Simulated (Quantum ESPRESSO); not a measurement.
# Cr2C (P-3m1) in Quantum ESPRESSO: further runs

Runs on Cr2C. Level: LDA. Tasks: single point, equation of state.

Program: Quantum ESPRESSO 7.5. These are calculated values, not measurements. Logs are shortened: lines on timing, memory, paths and dates and some standing lists are left out, and cuts for length are marked.

### 1 Starting point

The structure is trigonal, space group P-3m1 (No. 164). Conventional cell: a = 2.816 Å, b = 2.816 Å, c = 4.231 Å, α = 90.00°, β = 90.00°, γ = 120.00°. Cr (site symmetry 3m) has 3 C at 1.95 Å as nearest neighbours. C (site symmetry -3m) has 6 Cr at 1.95 Å as nearest neighbours.

The cell comes from a database or a generator and needn't be the stable form of this composition.

### 2 Single point, LDA, collinear spin, ferromagnetic start, 9.10 Å³/atom

Contents of pw.in:

```
&CONTROL
  calculation = 'scf'
  prefix = 'pwscf'
  outdir = './tmp'
  pseudo_dir = './pseudo'
  tprnfor = .true.
  tstress = .true.
  disk_io = 'nowf'
/
&SYSTEM
  ibrav = 0
  nat = 3
  ntyp = 2
  ecutwfc = 45
  ecutrho = 360
  nbnd = 27
  occupations = 'smearing'
  smearing = 'fd'
  degauss = 0.00367493
  nspin = 2
  starting_magnetization(1) = 0.2143
  starting_magnetization(2) = 0
/
&ELECTRONS
  conv_thr = 6d-10
  electron_maxstep = 120
  mixing_beta = 0.3
/
ATOMIC_SPECIES
Cr    51.9961 cr_lda_v1.5.uspp.F.UPF
C     12.0110 c_lda_v1.2.uspp.F.UPF
CELL_PARAMETERS angstrom
   2.7580601325    0.0000000000    0.0000000000
  -1.3790300662    2.3885501399    0.0000000000
   0.0000000000    0.0000000000    4.1445465114
ATOMIC_POSITIONS crystal
Cr     0.3333333333    0.6666666667    0.7532927000
Cr     0.6666666667    0.3333333333    0.2467073000
C      0.0000000000    0.0000000000    0.5000000000
K_POINTS automatic
11 11 6 0 0 0
```

Potentials or basis: GBRV 1.5 LDA.

Command:

```bash
> OMP_NUM_THREADS=1 mpirun -n 2 pw.x -nk 2 -in pw.in > pw.out
```

pw.out:

```text
This program is part of the open-source Quantum ESPRESSO suite
     for quantum simulation of materials; please cite
         "P. Giannozzi et al., J. Phys.:Condens. Matter 21 395502 (2009);
         "P. Giannozzi et al., J. Phys.:Condens. Matter 29 465901 (2017);
         "P. Giannozzi et al., J. Chem. Phys. 152 154105 (2020);
     in publications or presentations arising from this work. More details at

     Message from routine setup:
     using ibrav=0 with symmetry is DISCOURAGED, use correct ibrav instead

     K-points division:     npool     =       2
     Subspace diagonalization in iterative solution of the eigenvalue problem:
     a serial algorithm will be used

     G-vector sticks info
     --------------------
     sticks:   dense  smooth     PW     G-vecs:    dense   smooth      PW
     Sum         673     337    109                21287     7485    1375

     Using Slab Decomposition

     bravais-lattice index     =            0
     lattice parameter (alat)  =       5.2120  a.u.
     unit-cell volume          =     184.2518 (a.u.)^3
     number of atoms/cell      =            3
     number of atomic types    =            2
     number of electrons       =        32.00
     number of Kohn-Sham states=           27
     kinetic-energy cutoff     =      45.0000  Ry
     charge density cutoff     =     360.0000  Ry
     scf convergence threshold =      6.0E-10
     mixing beta               =       0.3000
     number of iterations used =            8  plain     mixing
     Exchange-correlation= SLA  PZ   NOGX NOGC
                           (   1   1   0   0   0   0   0)

     celldm(1)=   5.211978  celldm(2)=   0.000000  celldm(3)=   0.000000
     celldm(4)=   0.000000  celldm(5)=   0.000000  celldm(6)=   0.000000

     crystal axes: (cart. coord. in units of alat)
               a(1) = (   1.000000   0.000000   0.000000 )
               a(2) = (  -0.500000   0.866025   0.000000 )
               a(3) = (   0.000000   0.000000   1.502703 )

     reciprocal axes: (cart. coord. in units 2 pi/alat)
               b(1) = (  1.000000  0.577350 -0.000000 )
               b(2) = (  0.000000  1.154701  0.000000 )
               b(3) = (  0.000000 -0.000000  0.665467 )

     PseudoPot. # 1 for Cr read from file:
     cr_lda_v1.5.uspp.F.UPF
     Pseudo is Ultrasoft + core correction, Zval = 14.0
     Generated by new atomic code, or converted to UPF format
     Using radial grid of  857 points,  6 beta functions with:
                l(1) =   0
                l(2) =   0
                l(3) =   1
                l(4) =   1
                l(5) =   2
                l(6) =   2
     Q(r) pseudized with  8 coefficients,  rinner =    0.950   0.950   0.950
                                                       0.950   0.950

     PseudoPot. # 2 for C  read from file:
     c_lda_v1.2.uspp.F.UPF
     Pseudo is Ultrasoft + core correction, Zval =  4.0
     Generated by new atomic code, or converted to UPF format
     Using radial grid of  721 points,  4 beta functions with:
                l(1) =   0
                l(2) =   0
                l(3) =   1
                l(4) =   1
     Q(r) pseudized with  8 coefficients,  rinner =    1.100   1.100   1.100

     atomic species   valence    mass     pseudopotential
     Cr               14.00    51.99610     Cr( 1.00)
     C                 4.00    12.01100     C ( 1.00)

     Starting magnetic structure
     atomic species   magnetization
     Cr              0.214
     C               0.000

     12 Sym. Ops., with inversion, found

   Cartesian axes

     site n.     atom                  positions (alat units)
         1        Cr     tau(   1) = (  -0.0000000   0.5773503   1.1319755  )
         2        Cr     tau(   2) = (   0.5000000   0.2886751   0.3707279  )
         3        C      tau(   3) = (   0.0000000   0.0000000   0.7513517  )

     number of k points=    84  Fermi-Dirac smearing, width (Ry)=  0.0037
                       cart. coord. in units 2pi/alat
        k(    1) = (   0.0000000   0.0000000   0.0000000), wk =   0.0013774
        k(    2) = (   0.0000000   0.0000000   0.1109112), wk =   0.0027548
        k(    3) = (   0.0000000   0.0000000   0.2218224), wk =   0.0027548
        k(    4) = (   0.0000000   0.0000000  -0.3327336), wk =   0.0013774
        k(    5) = (   0.0000000   0.1049728   0.0000000), wk =   0.0082645
        k(    6) = (   0.0000000   0.1049728   0.1109112), wk =   0.0082645
[... 76 lines left out ...]
        k(   83) = (  -0.1818182   0.5248639  -0.1109112), wk =   0.0165289
        k(   84) = (  -0.1818182   0.5248639  -0.2218224), wk =   0.0165289

     Dense  grid:    21287 G-vectors     FFT dimensions: (  32,  32,  48)

     Smooth grid:     7485 G-vectors     FFT dimensions: (  24,  24,  36)

     Check: negative core charge=   -0.000011
     Generating pointlists ...
     new r_m :   0.2853 (alat units)  1.4867 (a.u.) for type    1
[... 60 lines left out ...]
     Davidson diagonalization with overlap
     ethr =  1.03E-04,  avg # of iterations =  1.4

     negative rho (up, down):  0.000E+00 1.325E-03

     total energy              =    -362.52670299 Ry
     estimated scf accuracy    <       0.00810798 Ry

     total magnetization       =     0.64 Bohr mag/cell
     absolute magnetization    =     0.81 Bohr mag/cell

     iteration #  6     ecut=    45.00 Ry     beta= 0.30
     Davidson diagonalization with overlap
     ethr =  2.53E-05,  avg # of iterations =  1.9

     negative rho (up, down):  0.000E+00 9.585E-04

     total energy              =    -362.53225868 Ry
     estimated scf accuracy    <       0.00552036 Ry

     total magnetization       =     0.19 Bohr mag/cell
     absolute magnetization    =     0.30 Bohr mag/cell

     iteration #  7     ecut=    45.00 Ry     beta= 0.30
     Davidson diagonalization with overlap
     ethr =  1.73E-05,  avg # of iterations =  1.4

     negative rho (up, down):  0.000E+00 6.005E-04

     total energy              =    -362.53300567 Ry
     estimated scf accuracy    <       0.00102593 Ry

     total magnetization       =     0.08 Bohr mag/cell
     absolute magnetization    =     0.15 Bohr mag/cell

     iteration #  8     ecut=    45.00 Ry     beta= 0.30
     Davidson diagonalization with overlap
     ethr =  3.21E-06,  avg # of iterations =  1.8

     negative rho (up, down):  2.515E-04 3.196E-04

     total energy              =    -362.53310766 Ry
     estimated scf accuracy    <       0.00050143 Ry

     total magnetization       =     0.10 Bohr mag/cell
     absolute magnetization    =     0.15 Bohr mag/cell

     iteration #  9     ecut=    45.00 Ry     beta= 0.30
     Davidson diagonalization with overlap
     ethr =  1.57E-06,  avg # of iterations =  1.7

     negative rho (up, down):  2.962E-04 2.758E-04

     total energy              =    -362.53339526 Ry
     estimated scf accuracy    <       0.00001473 Ry

     total magnetization       =     0.01 Bohr mag/cell
     absolute magnetization    =     0.02 Bohr mag/cell

     iteration # 10     ecut=    45.00 Ry     beta= 0.30
     Davidson diagonalization with overlap
     ethr =  4.60E-08,  avg # of iterations =  2.1

     negative rho (up, down):  2.886E-04 2.854E-04

     total energy              =    -362.53340609 Ry
     estimated scf accuracy    <       0.00000612 Ry

     total magnetization       =    -0.00 Bohr mag/cell
     absolute magnetization    =     0.00 Bohr mag/cell

     iteration # 11     ecut=    45.00 Ry     beta= 0.30
     Davidson diagonalization with overlap
     ethr =  1.91E-08,  avg # of iterations =  2.0

     negative rho (up, down):  2.963E-04 2.764E-04

     total energy              =    -362.53340653 Ry
     estimated scf accuracy    <       0.00000024 Ry

     total magnetization       =     0.00 Bohr mag/cell
     absolute magnetization    =     0.00 Bohr mag/cell

     iteration # 12     ecut=    45.00 Ry     beta= 0.30
     Davidson diagonalization with overlap
     ethr =  7.65E-10,  avg # of iterations =  2.1

     negative rho (up, down):  2.871E-04 2.853E-04

     total energy              =    -362.53340747 Ry
     estimated scf accuracy    <       0.00000037 Ry

     total magnetization       =    -0.00 Bohr mag/cell
     absolute magnetization    =     0.00 Bohr mag/cell

     iteration # 13     ecut=    45.00 Ry     beta= 0.30
     Davidson diagonalization with overlap
     ethr =  7.65E-10,  avg # of iterations =  1.9

     negative rho (up, down):  2.858E-04 2.863E-04

     total energy              =    -362.53340778 Ry
     estimated scf accuracy    <          3.9E-09 Ry

     total magnetization       =    -0.00 Bohr mag/cell
     absolute magnetization    =     0.00 Bohr mag/cell

     iteration # 14     ecut=    45.00 Ry     beta= 0.30
     Davidson diagonalization with overlap
     ethr =  1.22E-11,  avg # of iterations =  2.3

     negative rho (up, down):  2.860E-04 2.861E-04

     Magnetic moment per site  (integrated on atomic sphere of radius R)
     atom   1 (R=0.285)  charge= 10.7730  magn=  0.0000
     atom   2 (R=0.285)  charge= 10.7730  magn=  0.0000
     atom   3 (R=0.285)  charge=  3.0735  magn= -0.0000

     End of self-consistent calculation

     Number of k-points >= 100: set verbosity='high' to print the bands.

     the Fermi energy is    19.2008 ev

!    total energy              =    -362.53340778 Ry
     estimated scf accuracy    <          5.8E-10 Ry
     smearing contrib. (-TS)   =      -0.00109868 Ry
     internal energy E=F+TS    =    -362.53230911 Ry

     The total energy is F=E-TS. E is the sum of the following terms:
     one-electron contribution =    -116.32269269 Ry
     hartree contribution      =      77.51041901 Ry
     xc contribution           =     -48.17947499 Ry
     ewald contribution        =    -275.54056045 Ry

     total magnetization       =     0.00 Bohr mag/cell
     absolute magnetization    =     0.00 Bohr mag/cell

     convergence has been achieved in  14 iterations

     negative rho (up, down):  2.860E-04 2.861E-04

     Forces acting on atoms (cartesian axes, Ry/au):

     atom    1 type  1   force =    -0.00000000   -0.00000000    0.01351096
     atom    2 type  1   force =    -0.00000000   -0.00000000   -0.01351096
     atom    3 type  2   force =     0.00000000   -0.00000000    0.00000000

     Total force =     0.019107     Total SCF correction =     0.000007

     Computing stress (Cartesian axis) and pressure

     negative rho (up, down):  2.860E-04 2.861E-04
          total   stress  (Ry/bohr**3)                   (kbar)     P=       83.24
   0.00055396  -0.00000000  -0.00000000           81.49       -0.00       -0.00
  -0.00000000   0.00055396  -0.00000000           -0.00       81.49       -0.00
  -0.00000000  -0.00000000   0.00058973           -0.00       -0.00       86.75

=------------------------------------------------------------------------------=
   JOB DONE.
=------------------------------------------------------------------------------=
```

Run time: 92 s. Hardware: 2 MPI ranks of Intel Xeon at 2.50GHz (Skylake/Cascade Lake), shared host; peak memory 0.26 GiB.

Results:

| Quantity | Value |
| --- | --- |
| Free energy | -4932.5183 eV |
| Pressure | 8.3 GPa |
| Largest force | 0.347 eV/Å |
| Band gap on the k mesh | none (metal or under the smearing width) |
| Net moment | 0.00 μB per cell |
| Absolute moment | 0.00 μB per cell |
| Valence electrons inside the program's atomic spheres | Cr 10.77; C 3.07 |

Caveat: the starting moments collapsed, and a magnetic state may lie lower.

### 3 Single point, LDA, collinear spin, ferromagnetic start, 9.29 Å³/atom

Changes to pw.in since step 2:

```diff
@@ -32,5 +32,5 @@
 CELL_PARAMETERS angstrom
-   2.7580601325    0.0000000000    0.0000000000
-  -1.3790300662    2.3885501399    0.0000000000
-   0.0000000000    0.0000000000    4.1445465114
+   2.7774837311    0.0000000000    0.0000000000
+  -1.3887418656    2.4053714697    0.0000000000
+   0.0000000000    0.0000000000    4.1737344203
 ATOMIC_POSITIONS crystal
```

Potentials or basis: GBRV 1.5 LDA.

Command:

```bash
> OMP_NUM_THREADS=1 mpirun -n 2 pw.x -nk 2 -in pw.in > pw.out
```

Run time: 1.7 min. Hardware: 2 MPI ranks of Intel Xeon at 2.50GHz (Skylake/Cascade Lake), shared host; peak memory 0.26 GiB.

It converged, with:

```
Free energy                                           : -4932.5355 eV
Pressure                                              : 1.0 GPa
Largest force                                         : 0.107 eV/Å
Band gap on the k mesh                                : none (metal or under the smearing width)
Net moment                                            : 0.00 μB per cell
Absolute moment                                       : 0.00 μB per cell
Valence electrons inside the program's atomic spheres : Cr 10.80; C 3.08
```

Caveat: the starting moments collapsed, and a magnetic state may lie lower.

### 4 Single point, LDA, collinear spin, ferromagnetic start, 9.49 Å³/atom

Changes to pw.in since step 3:

```diff
@@ -32,5 +32,5 @@
 CELL_PARAMETERS angstrom
-   2.7774837311    0.0000000000    0.0000000000
-  -1.3887418656    2.4053714697    0.0000000000
-   0.0000000000    0.0000000000    4.1737344203
+   2.7966393966    0.0000000000    0.0000000000
+  -1.3983196983    2.4219607627    0.0000000000
+   0.0000000000    0.0000000000    4.2025197052
 ATOMIC_POSITIONS crystal
```

Command:

```bash
> OMP_NUM_THREADS=1 mpirun -n 2 pw.x -nk 2 -in pw.in > pw.out
```

It took 1.7 min on 2 MPI ranks of Intel Xeon at 2.50GHz (Skylake/Cascade Lake), shared host; peak memory 0.26 GiB.

Results (log left out):

```yaml
Free_energy: -4932.5274 eV
Pressure: -5.7 GPa
Largest_force: 0.114 eV/Å
Band_gap_on_the_k_mesh: none (metal or under the smearing width)
Net_moment: 0.00 μB per cell
Absolute_moment: 0.00 μB per cell
Valence_electrons_inside_the_program's_atomic_spheres: Cr 10.84; C 3.09
```

Caveat: the starting moments collapsed, and a magnetic state may lie lower.

### 5 Single point, LDA, collinear spin, ferromagnetic start, 9.68 Å³/atom

Changes to pw.in since step 4:

```diff
@@ -32,5 +32,5 @@
 CELL_PARAMETERS angstrom
-   2.7966393966    0.0000000000    0.0000000000
-  -1.3983196983    2.4219607627    0.0000000000
-   0.0000000000    0.0000000000    4.2025197052
+   2.8155361820    0.0000000000    0.0000000000
+  -1.4077680910    2.4383258589    0.0000000000
+   0.0000000000    0.0000000000    4.2309159700
 ATOMIC_POSITIONS crystal
```

Command:

```bash
> OMP_NUM_THREADS=1 mpirun -n 2 pw.x -nk 2 -in pw.in > pw.out
```

It took 1.8 min on 2 MPI ranks of Intel Xeon at 2.50GHz (Skylake/Cascade Lake), shared host; peak memory 0.26 GiB.

The run converged. Its results:

- Free energy: -4932.4966 eV
- Pressure: -11.6 GPa
- Largest force: 0.320 eV/Å
- Band gap on the k mesh: none (metal or under the smearing width)
- Net moment: 0.00 μB per cell
- Absolute moment: 0.00 μB per cell
- Valence electrons inside the program's atomic spheres: Cr 10.86; C 3.10

Caveat: the starting moments collapsed, and a magnetic state may lie lower.

### 6 Single point, LDA, collinear spin, ferromagnetic start, 9.88 Å³/atom

Changes to pw.in since step 5:

```diff
@@ -32,5 +32,5 @@
 CELL_PARAMETERS angstrom
-   2.8155361820    0.0000000000    0.0000000000
-  -1.4077680910    2.4383258589    0.0000000000
-   0.0000000000    0.0000000000    4.2309159700
+   2.8341826604    0.0000000000    0.0000000000
+  -1.4170913302    2.4544741829    0.0000000000
+   0.0000000000    0.0000000000    4.2589360976
 ATOMIC_POSITIONS crystal
```

Potentials or basis: GBRV 1.5 LDA.

Command:

```bash
> OMP_NUM_THREADS=1 mpirun -n 2 pw.x -nk 2 -in pw.in > pw.out
```

Run time: 1.7 min. Hardware: 2 MPI ranks of Intel Xeon at 2.50GHz (Skylake/Cascade Lake), shared host; peak memory 0.26 GiB.

It converged, with:

```
Free energy                                           : -4932.4454 eV
Pressure                                              : -16.9 GPa
Largest force                                         : 0.510 eV/Å
Band gap on the k mesh                                : none (metal or under the smearing width)
Net moment                                            : 0.00 μB per cell
Absolute moment                                       : 0.00 μB per cell
Valence electrons inside the program's atomic spheres : Cr 10.89; C 3.11
```

Caveat: the starting moments collapsed, and a magnetic state may lie lower.

### 7 Single point, LDA, collinear spin, ferromagnetic start, 10.07 Å³/atom

Changes to pw.in since step 6:

```diff
@@ -32,5 +32,5 @@
 CELL_PARAMETERS angstrom
-   2.8341826604    0.0000000000    0.0000000000
-  -1.4170913302    2.4544741829    0.0000000000
-   0.0000000000    0.0000000000    4.2589360976
+   2.8525869596    0.0000000000    0.0000000000
+  -1.4262934798    2.4704127735    0.0000000000
+   0.0000000000    0.0000000000    4.2865923018
 ATOMIC_POSITIONS crystal
```

Command:

```bash
> OMP_NUM_THREADS=1 mpirun -n 2 pw.x -nk 2 -in pw.in > pw.out
```

Run time: 1.8 min. Hardware: 2 MPI ranks of Intel Xeon at 2.50GHz (Skylake/Cascade Lake), shared host; peak memory 0.26 GiB.

Results (log left out):

```
Free energy                                           : -4932.3760 eV
Pressure                                              : -21.7 GPa
Largest force                                         : 0.686 eV/Å
Band gap on the k mesh                                : none (metal or under the smearing width)
Net moment                                            : 0.00 μB per cell
Absolute moment                                       : 0.00 μB per cell
Valence electrons inside the program's atomic spheres : Cr 10.92; C 3.12
```

Caveat: the starting moments collapsed, and a magnetic state may lie lower.

### 8 Single point, LDA, collinear spin, ferromagnetic start, 10.26 Å³/atom

Changes to pw.in since step 7:

```diff
@@ -32,5 +32,5 @@
 CELL_PARAMETERS angstrom
-   2.8525869596    0.0000000000    0.0000000000
-  -1.4262934798    2.4704127735    0.0000000000
-   0.0000000000    0.0000000000    4.2865923018
+   2.8707567932    0.0000000000    0.0000000000
+  -1.4353783966    2.4861483110    0.0000000000
+   0.0000000000    0.0000000000    4.3138961736
 ATOMIC_POSITIONS crystal
```

Command:

```bash
> OMP_NUM_THREADS=1 mpirun -n 2 pw.x -nk 2 -in pw.in > pw.out
```

It took 1.8 min on 2 MPI ranks of Intel Xeon at 2.50GHz (Skylake/Cascade Lake), shared host; peak memory 0.28 GiB.

The run converged. Its results:

```
Free energy                                           : -4932.2901 eV
Pressure                                              : -25.9 GPa
Largest force                                         : 0.849 eV/Å
Band gap on the k mesh                                : none (metal or under the smearing width)
Net moment                                            : 0.00 μB per cell
Absolute moment                                       : 0.00 μB per cell
Valence electrons inside the program's atomic spheres : Cr 10.95; C 3.13
```

Caveat: the starting moments collapsed, and a magnetic state may lie lower.

### 9 Equation of state, LDA, collinear spin, ferromagnetic start

Potentials or basis: GBRV 1.5 LDA.

No new run: the results of the series are fitted here.

Results:

* Equilibrium volume: 9.33 Å³/atom
* Bulk modulus at fixed shape and positions: 330 GPa
* Pressure derivative of the bulk modulus: 4.2

Energy against volume, from the lowest point:
| volume (Å³/atom) | energy (meV/atom) |
| --- | --- |
| 9.101 | 5.72 |
| 9.295 | 0.00 |
| 9.488 | 2.69 |
| 9.682 | 12.94 |
| 9.876 | 30.00 |
| 10.069 | 53.16 |
| 10.263 | 81.78 |

Caveat: the cell was scaled at fixed shape and fractional positions, which overstates the stiffness of a crystal with free parameters, most of all of layers and chains.
